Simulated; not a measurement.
# RbCdF3: a relaxation

The task: find the equilibrium cell of RbCdF3.

Computed with an electronic-structure code (DFT PBEsol, scalar-relativistic, plane waves, PAW, unless a step's input says otherwise).

## Step 1: The starting structure

The structure is cubic, space group Pm-3m (No. 221). The conventional cell has a = 4.425 Å, b = 4.425 Å, c = 4.425 Å, α = 90.00°, β = 90.00°, γ = 90.00°. Rb (site symmetry m-3m) has 12 F at 3.13 Å as nearest neighbours. Cd (site symmetry m-3m) has 6 F at 2.21 Å as nearest neighbours. Around F (site symmetry 4/mmm) lie 2 Cd at 2.21 Å and 4 Rb at 3.13 Å.

Structure file:

```xyz
5
Lattice="4.4250 0.0000 0.0000 0.0000 4.4250 0.0000 0.0000 0.0000 4.4250" Properties=species:S:1:pos:R:3 pbc="T T T"
Rb    0.0000    0.0000    0.0000
Cd    2.2125    2.2125    2.2125
F     0.0000    2.2125    2.2125
F     2.2125    0.0000    2.2125
F     2.2125    2.2125    0.0000
```

Source of the structure: the Materials Project (structure only).

## Step 2: A first look at the start

File input.yaml:

```yaml
crystal:
  lattice:
    - [4.42498073, 0.0, 0.0]
    - [0.0, 4.42498073, 0.0]
    - [0.0, 0.0, 4.42498073]
  atoms:
    - { symbol: Rb, position: [0.0, 0.0, 0.0] }
    - { symbol: Cd, position: [0.5, 0.5, 0.5] }
    - { symbol: F, position: [0.0, 0.5, 0.5] }
    - { symbol: F, position: [0.5, 0.0, 0.5] }
    - { symbol: F, position: [0.5, 0.5, 0.0] }
basis:
  ecutwfc: 420
kpoints:
  mp_grid: { grid: [4, 4, 4] }
hamiltonian:
  xc: pbesol
scf:
  occupations: { method: gaussian, width: 0.1 }
output:
  forces: true
  stress: true
  eigenvalues: true
```

Launch:

```sh
dft run input.yaml --threads 4 --pin off --max-ram 9216MiB --backend cpu --events-out ev --progress --plain --runs-dir out
```

Log (excerpt; [...] marks lines left out):

```text
Warning: RAYON_NUM_THREADS=4 ignored (pool sized by the plan → 4); use --threads N
[...]
Pseudopotentials: kind: paw
Pseudopotential: Rb, paw, valence charge 9, recommended cutoff 420 eV (normal), Rb.paw
Pseudopotential: Cd, paw, valence charge 20, recommended cutoff 420 eV (normal), Cd.paw
Pseudopotential: F, paw, valence charge 7, recommended cutoff 420 eV (normal), F.paw
Functional definition: PBEsol
[...]
Crystal: 5 atoms, lattice volume = 86.643 Å³
Basis set: ecut = 420 eV, 1743 PW (Γ), exchange–correlation on 60×60×60 points (8 copies of the dense FFT grid, shifted against one another)
Bands: 30, of which v1, the nominal top of the filled ones, is band 25 counted from 1 (24 counted from 0)
Symmetry: 48 space group operations
Space group: Pm-3m (ITA 221), of the structure as read, at distance tolerance 4.4e-5 Å
k-points: 10 of 64
[...]
SCF iter   1: F=—  HF=-13806.148160 eV  |F-HF|=—  |Δ(HF+E_count)|=         —  Δρ=1.28e-2  dr2=9.20e-2  ethr=1.77e-3  ⟨swp⟩=5.9  Hψ=1257  notcnv=0
[...]
SCF iter   6: F=-13806.122779 eV  HF=-13806.122779 eV  |F-HF|=2.62e-8  |Δ(HF+E_count)|=   3.75e-6  Δρ=1.17e-5  dr2=7.32e-8  ethr=2.00e-10  ⟨swp⟩=4.1  Hψ=1459  notcnv=0
[...]
SCF converged after 6 iterations
Free energy (F): -13806.122779 eV
[...]
E sigma→0 (E₀):  -13806.122779 eV
Fermi energy:    5.790524 eV
[...]
--- Forces (eV/Å), atoms counted from 1 ---
  atom   1  Rb    -0.00000000     0.00000000     0.00000000
  atom   2  Cd     0.00000000     0.00000000    -0.00000000
  atom   3  F      0.00000000     0.00000000     0.00000000
  atom   4  F     -0.00000000    -0.00000000     0.00000000
  atom   5  F      0.00000000    -0.00000000     0.00000000
[...]
--- Stress (GPa, compression-positive) ---
       -0.585036      -0.000000       0.000000
        0.000000      -0.585036       0.000000
        0.000000       0.000000      -0.585036
  P = ⅓ Tr σ = -0.5850 GPa (-5.850 kbar)
--- Band table (eV; the first three rows and the last of 10) ---
[...]
```

It took 0.64 s on 4 threads of an x86-64 CPU, shared host; peak memory 0.41 GiB.

Read-out: pressure -0.6 GPa, largest force 0.00 eV/Å, gap on this mesh 3.05 eV. By this gap the next run takes a mesh of 6×6×6 and a smearing of 0.02 eV.

(Part 1 of 2 ends here.)
